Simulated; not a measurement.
Zn-67 NMR of the central transition in AlZn₂SbH₁₂O₁₂

Cell: a computed structure from the Materials Project (it need not be an observed phase).

```cif
data_AlZn2SbH12O12
_symmetry_space_group_name_H-M 'P-3'
_symmetry_Int_Tables_number 147
_cell_length_a 5.4550
_cell_length_b 5.4550
_cell_length_c 9.9013
_cell_angle_alpha 90.000
_cell_angle_beta 90.000
_cell_angle_gamma 120.000
loop_
_atom_site_label
_atom_site_type_symbol
_atom_site_symmetry_multiplicity
_atom_site_Wyckoff_symbol
_atom_site_fract_x
_atom_site_fract_y
_atom_site_fract_z
Al Al 1 a 0.0000 0.0000 0.0000
Zn Zn 2 d 0.6667 0.3333 0.9940
Sb Sb 1 b 0.0000 0.0000 0.5000
H5 H 6 g 0.5412 0.8711 0.6114
H11 H 6 g 0.6916 0.7147 0.8003
O17 O 6 g 0.6954 0.6976 0.8991
O23 O 6 g 0.6599 0.7807 0.6189
```

One atom of each set is listed.

Computed with an electronic-structure code: DFT, r2SCAN, plane waves and PAW, scalar-relativistic, 500 eV cutoff, Γ-centred 5×5×2 k-points, Fermi–Dirac smearing 0.02 eV.

Zn-67 has I = 5/2 and Q = 122.0 mb (Pyykkö 2018); at 23.5 T its Larmor frequency is ν₀ = 62.7 MHz. Only the quadrupole interaction is simulated: positions count from each site's isotropic chemical shift, and shift anisotropy, dipolar and J coupling are left out.

(1) Simulate the second-order pattern (static powder, Gaussian broadening 0.9 kHz) of site Zn (6 O at 2.13–2.17 Å).

Results:

(1) The calculation gives C_Q = 8.51 MHz and η = 0.00, so ν_Q = 1.28 MHz and the centre of gravity lies at -110 ppm (-6.93 kHz).

(offset (kHz), height): (-25.46, 0), (-24.41, 1), (-23.37, 66), (-22.32, 100), (-21.27, 60), (-20.23, 48), (-19.18, 41), (-18.13, 37), (-17.09, 34), (-16.04, 32), (-14.99, 30), (-13.95, 28), (-12.90, 28), (-11.85, 26), (-10.81, 26), (-9.76, 25), (-8.72, 25), (-7.67, 24), (-6.62, 24), (-5.58, 24), (-4.53, 24), (-3.48, 24), (-2.44, 23), (-1.39, 24), (-0.34, 23), (0.70, 18), (1.75, 19), (2.80, 19), (3.84, 20), (4.89, 21), (5.94, 23), (6.98, 24), (8.03, 26), (9.08, 29), (10.12, 34), (11.17, 42), (12.22, 71), (13.26, 47), (14.31, 1), (15.36, 0)

An axis of threefold or higher order runs through Zn, so V_zz lies along it and η is zero.

At this cell the principal stresses reach 5 GPa in size with r2SCAN, which can matter for small gradients. The largest force is 0.6 eV/Å, so the atoms aren't at the calculated equilibrium and relaxing them would move these values. With these PAW files V_zz is typically within 2 to 3 % of all-electron values, but misses above 10 % occur on Zn.

Hardware: 1 thread of Intel Xeon Platinum 8259CL CPU @ 2.50GHz (Skylake/Cascade Lake) (x86_64; 44 cores open to the job, memory cap 2.5 GiB, no GPU), a shared host with a load of 0.6 a core. Wall time 76 s, CPU time 76 s, peak memory 1.3 GiB.
